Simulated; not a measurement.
## BaCd: hydrostatic pressure series

Level of theory: DFT PBE, scalar-relativistic, plane waves, PAW. Run with 420 eV cutoff, 10×10×10 k-mesh, Gaussian smearing of 0.10 eV, no spin polarisation.

Starting point, cell and atoms relaxed:

```xyz
2
Lattice="4.2645 0.0000 0.0000 0.0000 4.2645 0.0000 0.0000 0.0000 4.2645" Properties=species:S:1:pos:R:3 pbc="T T T"
Ba    0.0000    0.0000    0.0000
Cd    2.1322    2.1322    2.1322
```

Cell and atoms are relaxed at each pressure within the symmetry of the start, at zero temperature, so transitions that lower the symmetry aren't seen. The k-mesh given is that at zero pressure and may differ at others. a, b and c are the lengths of the cell vectors above.

```
P (GPa) V (Å³/atom) V/V0  a (Å) b (Å) c (Å)
     -2        44.22  1.140  4.455  4.455  4.455
      0        38.78  1.000  4.264  4.264  4.264
      2        35.53  0.916  4.142  4.142  4.142
      5        32.56  0.840  4.023  4.023  4.023
     10        29.35  0.757  3.886  3.886  3.886
     20        25.64  0.661  3.715  3.715  3.715
     40        21.80  0.562  3.519  3.519  3.519
```

**Question.** What bulk modulus and pressure derivative fit these points?

**Answer.** A third-order Birch–Murnaghan fit gives B0 = 20 GPa and B0' = 4.3.

Cost: 7 of the runs behind this (inputs of 2 atoms) needed 9.2 to 18 s of wall time each (median 14 s), on 1 to 2 threads of Arm Neoverse V1 (where recorded). Of these: PBE cell relaxation, 11 s on 2 threads. Some hosts were shared, and the program was a development build.
